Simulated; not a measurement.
CsBr: energy along a strain

CsBr, Pm-3m, a = 4.286 Å (as given, not relaxed at this level: 1.1 GPa). The program: PBE, PAW, 420 eV, Γ-centred 6×6×6 mesh on 2 atoms, Gaussian smearing 0.05 eV; no spin polarisation. Cell vectors (Å): 4.286 0.000 0.000; 0.000 4.286 0.000; 0.000 0.000 4.286. The cell is strained by x per cent times the pattern (0 0 0 0 0 1) in the order xx yy zz yz xz xy (engineering shears), with fractional coordinates held. y is the free energy over the start, V0 = 39.366 Å³/atom. Symmetry makes y even in x.

```
x (%) y (meV/atom)
-4.00             ?
-2.00          0.42
 0.00          0.00
 0.50          0.03
 1.00          0.10
 1.50          0.24
 2.50          0.65
 3.00          0.94
 3.50          1.28
```

Problem. Fit y = c2 x² + c4 x⁴ to the other rows, get the stiffness along the pattern, and predict the missing energy.

Solution. Least squares on the rows shown. y = 0.1046 x² − 1.226×10⁻⁵ x⁴. The clamped-ion stiffness p·C·p = 2 × 1.046 eV × 160.2 / 39.366 Å³ = 8.5 GPa, which is C66 in these axes (C44 of the cubic crystal) (second derivative at the start, which stands under stress). At x = -4.00 the fit asked for gives 1.67 meV/atom. The run gave 1.68 meV/atom, so the fit is 0.01 meV/atom too low, a small miss on the scale of the series.

Time and hardware: 9 of the runs behind this (PBE single point; inputs of 2 atoms) needed 2 to 3.6 s of wall time each (median 3.5 s), on one thread of Arm Neoverse V1 (where recorded). Launch command of the longest: `dft run input.yaml --threads 1 --pin off --max-ram 1228MiB --backend cpu --events-out ev --progress --plain --runs-dir out`. Some hosts were shared with other jobs. The program was a development build.
